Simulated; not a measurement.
A surface is cut from this relaxed crystal of VO2:

```cif
data_structure
_symmetry_space_group_name_H-M 'P4_2/mnm'
_symmetry_Int_Tables_number 136
_cell_length_a 4.5361
_cell_length_b 4.5361
_cell_length_c 2.8023
_cell_angle_alpha 90.000
_cell_angle_beta 90.000
_cell_angle_gamma 90.000
_cell_volume 57.66
loop_
_atom_site_label
_atom_site_type_symbol
_atom_site_symmetry_multiplicity
_atom_site_Wyckoff_symbol
_atom_site_fract_x
_atom_site_fract_y
_atom_site_fract_z
_atom_site_occupancy
V1 V 2 a 0.00000 0.00000 0.00000 1
O1 O 4 f 0.29893 0.29893 0.00000 1
```

Miller indices refer to the conventional cell of P4_2/mnm (No. 136), a = 4.536 Å, b = 4.536 Å, c = 2.802 Å, α = 90.00°, β = 90.00°, γ = 90.00°.

Consider the (110) slab of 12 planes, 12.2 Å thick with 15 Å of vacuum as cut; outer planes O (top) and O (bottom), all atoms relaxed.

All numbers below come from an electronic-structure code, DFT PBEsol, scalar-relativistic, plane waves, PAW. Plane waves to 420 eV, a k mesh through Γ of 12×6×1 on the computed 24-atom cell and Gaussian smearing (0.10 eV); collinear spin. A dipole correction removes the field between periodic images along c.

The work function read from the bulk's Fermi level differs by 0.48 eV, so the slab's middle doesn't match the bulk reference (too thin, or relaxed to another structure or magnetic state). The slab's middle planes relax by over 3 % too, so it holds no bulk-like region.

Q: Predict the surface energy (mean of both faces).

A: 0.39 J/m².

Q: Predict the work function.

A: 5.39 eV.

Q: Give the sequence of site moments over 0.05 μB in size, bottom to top.

A: O -0.07, V 0.67, V 0.66, V 0.78, V 0.93, V 0.78, V 0.93, V 0.67, V 0.66, O -0.07 μB.

Q: The top two planes lie 1.290 Å apart in the bulk. How does relaxation change this?

A: The spacing becomes 1.247 Å (-3.3 %).

Moments started parallel, and an antiferromagnetic order may lie lower. Semilocal functionals without U can misjudge the magnetic state of such a slab.

Wall-clock times, where recorded: PBEsol cell relaxation (6 atoms), 1.9 min; PBEsol single point (2 runs, 6 to 24 atoms), 41 s to 5.1 min each; PBEsol relaxation (24 atoms), 24 min. They ran on 2 threads of Arm Neoverse V2 or Intel Xeon Platinum 8259CL (Skylake/Cascade Lake). Launch command: `dft run input.yaml --threads 2 --pin off --max-ram 5120MiB --backend cpu --events-out ev --progress --plain --runs-dir out`. Each time covers all that its run computed. The hosts were shared, so the times are rough. The program was a development build.
